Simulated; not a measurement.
NiTe2 (Melonite):

```xyz
3
Lattice="3.8610 0.0000 0.0000 -1.9305 3.3437 0.0000 0.0000 0.0000 5.2970" Properties=species:S:1:pos:R:3 pbc="T T T"
Te    1.9305    1.1146    3.9727
Te    0.0000    2.2291    1.3242
Ni    0.0000    0.0000    0.0000
```

Base run:

* Program: an electronic-structure code
* Functional: LDA
* Potentials or basis: built-in PAW
* Cutoff: 420 eV
* Density cutoff: 1680 eV
* k mesh: 8 × 8 × 5
* Occupations: fermi-dirac, width 0.05 eV
* Spin: collinear spin, ferromagnetic start
* Starting moments: [0.0, 0.0, 1.0] μB

Its results: band gap on the k mesh none (metal or under the smearing width); pressure -5.3 GPa; net moment 0.00 μB per cell; largest force 0.372 eV/Å.

Problem. After a change of settings the same cell gave: band gap on the k mesh none (metal or under the smearing width); pressure 7.1 GPa; net moment 0.00 μB per cell; largest force 0.194 eV/Å. Which change was it?
A. functional from LDA to r2SCAN; cutoff from 420 eV to 500 eV; density cutoff from 1680 eV to 2000 eV; hubbard terms from none to Ni d U = 2 eV; hubbard projectors from none to ortho-atomic (the default)
B. functional from LDA to r2SCAN; cutoff from 420 eV to 500 eV; density cutoff from 1680 eV to 2000 eV
C. functional from LDA to PBEsol; hubbard terms from none to Ni d U = 2 eV; hubbard projectors from none to ortho-atomic (the default)
D. functional from LDA to BLYP

Solution. D.

BLYP binds less tightly than LDA, so the same cell stands under more pressure.

Caveats: the PAW data sets come from PBE, with cores solved anew for the run's functional, which leaves a small shift of forces and pressure; the potentials were made for another functional, which shifts forces and pressure (some runs).

Not every run made on this cell is shown here.

Timing: 14 timed runs behind this (inputs of 3 atoms) needed 4.8 s to 8.3 min of wall time each (median 35 s), on 2 threads of various AMD EPYC, Arm Neoverse and Intel Xeon processors. For example: LDA band structure, 4.8 s; BLYP band structure, 5.7 s; PBEsol+U band structure (6 runs), 21 to 75 s each; r2SCAN band structure, 36 s; r2SCAN+U band structure (4 runs), 35 s to 8.3 min each. Each time covers all that its run computed. The hosts were shared with other jobs. The program was a development build.
